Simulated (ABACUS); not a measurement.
Crystal: SiC (Moissanite 3C).

```
Si C
1.0
     0.00000    2.17900    2.17900
     2.17900    0.00000    2.17900
     2.17900    2.17900    0.00000
Si C
1 1
Direct
  0.00000 0.00000 0.00000
  0.75000 0.75000 0.75000
```

Base run:

| Item | Value |
| --- | --- |
| Program | ABACUS 3.10.1 |
| Functional | PBE |
| Potentials or basis | PseudoDojo NC SR 0.4.1 PBE standard |
| Cutoff | 1116 eV |
| Density cutoff | 4463 eV |
| Basis | plane waves |
| k mesh | 10 × 10 × 10 |
| Occupations | fermi-dirac, width 0.05 eV |
| Spin | no spin polarisation |

Its results: band gap on the k mesh 1.36 eV, indirect (least direct gap 4.55 eV); pressure 3.2 GPa.

Task: The run is repeated on the same cell with these changes: cutoff from 1116 eV to 1361 eV; density cutoff from 4463 eV to 5442 eV; basis from plane waves to DZP LCAO (the cutoffs set its grid). What comes out?

Result: Band gap on the k mesh 1.37 eV, indirect (least direct gap 4.58 eV); pressure 7.2 GPa.

Caveats: the atomic orbitals were generated for these runs and aren't a published set (some runs); the basis of atomic orbitals isn't converged, which shifts pressures, moduli and gaps (some runs).

A k mesh can miss the band edges.

Not every run made on this cell is shown here.

Timing: of two timed runs behind this (PBE single point; inputs of 2 atoms), the shorter needed 2.9 s of wall time and the longer 3.5 s, on 4 MPI ranks of AMD EPYC 7B13 (Zen 3) or Intel Xeon 6975P-C (Granite Rapids). Launch command: `OMP_NUM_THREADS=1 mpirun -np 4 abacus > log`. The hosts were shared with other jobs.
